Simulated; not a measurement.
# Stress against strain in ZrPt₃

```
CELL_PARAMETERS angstrom
3.99000 0.00000 0.00000
0.00000 3.99000 0.00000
0.00000 0.00000 3.99000
ATOMIC_POSITIONS crystal
Zr 0.00000 0.00000 0.00000
Pt 0.00000 0.50000 0.50000
Pt 0.50000 0.00000 0.50000
Pt 0.50000 0.50000 0.00000
```

Atoms are numbered in the order listed.

The cell comes from COD entry 1522858, which wasn't checked; take it as a given geometry.

No spin–orbit coupling, which matters for the heavy atoms here.

All numbers below come from an electronic-structure code, DFT, LDA, all-electron LAPW, scalar-relativistic.

Numerical set-up: a Γ-centred 9×9×9 k mesh, Fermi–Dirac smearing of 0.08 eV, basis error target 1 meV/atom, no spin polarisation.

The strain is applied along the Cartesian axes of the cell as listed (the other components stay zero). Fractional coordinates are held (clamped ions).

σ is the change of stress from the unstrained cell, whose pressure is -3.55 GPa (positive in compression); in σ tension is positive, so slopes are stress–strain coefficients at that pressure. In a metal the k mesh adds noise.

Only quantities that a quadratic follows smoothly over the whole series are listed; rougher ones are left out.

| εzz | σzz (GPa) | σxx (GPa) |
| --- | --- | --- |
| -0.0200 | -7.88 | -4.03 |
| -0.0100 | -3.83 | -1.93 |
| 0.0000 | 0.00 | 0.00 |
| 0.0200 | 7.06 | 3.41 |

Fit the series and read off the stiffness at zero strain.

Least-squares fits y = p0 + p1 x + p2 x² to the rows give σzz (GPa): p1 = 373, p2 = -1000; σxx (GPa): p1 = 186, p2 = -780. So C11 = 373 GPa and C12 = 186 GPa, which gives B = (C11 + 2 C12)/3 = 248 GPa.

One run, at εzz = 0.0100, is withheld. Predict its row.

The fits give 3.63, 1.78; the run gave 3.63, 1.78.

Cost: 5 timed runs behind this (inputs of 4 atoms) took 3.5 to 4 min of wall time each (median 3.9 min), on one thread of Arm Neoverse V1. Launch command: `dft run input.yaml --threads 1 --pin off --max-ram 4096MiB --backend cpu --events-out ev --progress --plain --runs-dir out`. The hosts were shared with other jobs. The program was a development build.
